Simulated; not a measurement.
# EuS: single point with PBEsol

**Experimental background.**

“Crystal-field mediated electronic transitions of EuS up to 35 GPa”, 2022, pmc:8786971 reports, for a powder of EuS at 300 K: band gap 1.72 eV (optical).

Crystal: EuS.

```
Eu S
1.0
     0.00000    2.97850    2.97850
     2.97850    0.00000    2.97850
     2.97850    2.97850    0.00000
Eu S
1 1
Direct
  0.00000 0.00000 0.00000
  0.50000 0.50000 0.50000
```

```json
{
  "Program": "unnamed code",
  "Task": "single point",
  "Functional": "PBEsol",
  "Potentials or basis": "built-in PAW",
  "Cutoff": "420 eV (not typed: the program's choice for these potentials)",
  "k mesh": "8 × 8 × 8",
  "Occupations": "fermi-dirac, width 0.05 eV",
  "Spin": "collinear spin, ferromagnetic start",
  "Starting moments": "[7.0, 0.0] μB"
}
```

The pressure is -5.5 GPa. The band gap on the k mesh is none (metal or under the smearing width) and the net moment is 6.98 μB per cell. The absolute moment is 7.11 μB per cell and the site moments are Eu +6.75; S -0.06 μB.

Levels at points of the mesh, in eV from the Fermi level:
Spin up:
```csv
k point,band 13,band 14,band 15,band 16,band 17,band 18
"(0.00, 0.00, 0.00)",0.04,0.04,0.04,0.75,1.06,1.06
"(0.00, 0.00, -0.50)",-0.32,-0.29,-0.28,2.88,3.23,3.65
"(0.00, -0.50, -0.50)",-0.34,-0.30,-0.11,-0.11,3.09,3.18
```
Spin down:
```tsv
k point	band 4	band 5	band 6	band 7	band 8	band 9	band 10	band 11	band 12	band 13
(0.00, 0.00, 0.00)	-17.82	-13.38	-2.54	-2.54	-2.54	1.33	1.82	1.82	1.82	2.72
(0.00, 0.00, -0.50)	-17.85	-12.41	-5.11	-3.69	-3.69	2.77	3.94	3.94	4.03	4.25
(0.00, -0.50, -0.50)	-17.94	-13.04	-3.70	-2.90	-2.90	-0.20	3.85	3.96	4.09	4.18
```

It took 1.8 s on 2 threads of Intel(R) Xeon(R) 6975P-C (Granite Rapids) (shared host), peak memory 0.45 GiB.

Measured gap of EuS: 1.72 eV (optical; 300 K; powder; “Crystal-field mediated electronic transitions of EuS up to 35 GPa”, 2022, pmc:8786971). This calculation gives 0.00 eV (-1.72 eV). So large a miss can be the level of theory's own, or it may mean another phase, state or a wrong row. Spin-orbit coupling on Eu is left out. The value is that of PBEsol on a finite k mesh, which can miss the band edges, without temperature or zero-point motion. Semilocal functionals fall short of measured gaps as a rule. The run's magnetic order (collinear spin, ferromagnetic start) needn't be the measured crystal's.

Caveat: spin-orbit coupling is left out, which moves the levels of the heavy elements; a cell with one magnetic atom can't hold antiferromagnetic order, which such compounds often take; without U or exact exchange the f levels are misplaced, which can close gaps and shift moments and volumes; the PAW data sets come from PBE, with cores solved anew for the run's functional, which leaves a small shift of forces and pressure. The state reached can hang on the start; a lower one may exist.
